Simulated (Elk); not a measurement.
**ZnS (P6_3mc): what TB-mBJ changes**

```
CELL_PARAMETERS angstrom
3.81100 0.00000 0.00000
-1.90550 3.30042 0.00000
0.00000 0.00000 6.23400
ATOMIC_POSITIONS crystal
Zn 0.33333 0.66667 0.00000
Zn 0.66667 0.33333 0.50000
S 0.33333 0.66667 0.38500
S 0.66667 0.33333 0.88500
```

The conventional cell has a = 3.811 Å, b = 3.811 Å, c = 6.234 Å, α = 90.00°, β = 90.00°, γ = 120.00°. Around Zn (atom 1) lie 4 S at 2.31 to 2.40 Å. Around S (atom 3) lie 4 Zn at 2.31 to 2.40 Å.

Level of theory, where no other is named: LDA, all-electron APW+lo in Elk 11.2.3 with local patches, scalar-relativistic. k mesh 6×6×4, Fermi-Dirac smearing of 0.027 eV, RKmax 7.5. Cell and positions are as listed in the database, not relaxed.

(1) The LDA gap on a 8×8×4 mesh is 1.986 eV. What does the TB-mBJ potential give (8×8×4 mesh)?

(2) How do the band masses compare? Directions are Cartesian, branches that no parabola fits are left out, and branches are counted from each run's own edge, so equal numbers needn't be the same band.

(3) How do the TB-mBJ gap and conduction levels move with ln V (eV, read on the k mesh of the ground-state run, against the valence maximum; volume scaled by ±2 % with shape and fractional positions held)?

Results:

(1) 3.914 eV with c = 1.282; the least direct gap is 3.914 eV.

(2) LDA:

```
Band gap : 1.986 eV
```

```tsv
side	k a (r.l.u.)	k b (r.l.u.)	k c (r.l.u.)	direction	number	level from edge (eV)	band mass (mₑ)
valence	0	0	0	x	3	-0.017	-0.151
valence	0	0	0	x	2	-0.017	-1.4
conduction	0	0	0	x	1	0	0.167
valence	0	0	0	z	2	-0.017	-1.67
conduction	0	0	0	z	1	0	0.148
valence	0	0	0	x+y	3	-0.017	-0.151
valence	0	0	0	x+y	2	-0.017	-1.4
conduction	0	0	0	x+y	1	0	0.167
valence	0	0	0	x+y+z	2	-0.017	-1.48
conduction	0	0	0	x+y+z	1	0	0.16
```

TB-mBJ:

* Band gap: 3.914 eV

```csv
side,k a (r.l.u.),k b (r.l.u.),k c (r.l.u.),direction,number,level from edge (eV),band mass (mₑ)
valence,0,0,0,x,1,0,-1.63
conduction,0,0,0,x,1,0,0.282
valence,0,0,0,z,3,-0.012,-0.234
valence,0,0,0,z,2,0,-1.97
valence,0,0,0,z,1,0,-1.97
conduction,0,0,0,z,1,0,0.249
valence,0,0,0,x+y,1,0,-1.63
conduction,0,0,0,x+y,1,0,0.282
valence,0,0,0,x+y+z,1,0,-1.73
conduction,0,0,0,x+y+z,1,0,0.27
```

(3) 

| Item | Value |
| --- | --- |
| Gap slope | -3.775 eV |
| TB-mBJ c slope | -0.03453 |

| name | level slope (eV) |
| --- | --- |
| Gamma | -3.77 |
| M | 1.66 |
| K | 3.42 |
| A | -2.13 |
| L | 0.7 |
| H | 0.01 |

Caveats: the listed cell is idealised, measured hot or off later refinements; wurtzite ZnS is metastable at ambient conditions; TB-mBJ has no energy functional, levels alone carry meaning; semilocal gaps are low, and what follows the gap (onsets, screening, light masses) shifts with it; this read-out of Elk was held against a second program or published values on a few crystals only; without spin-orbit coupling, bands that meet at the valence top are not the light and heavy holes of experiment; TB-mBJ tends to narrow bands, so its masses often come out heavy.

Time and hardware: 7 timed runs behind this (inputs of 4 atoms) needed 28 s to 4 min of wall time each (median 43 s), on 2 threads of Arm Neoverse N1. Launch command: `OMP_NUM_THREADS=2 elk`. The hosts were shared with other jobs, which can slow a run.
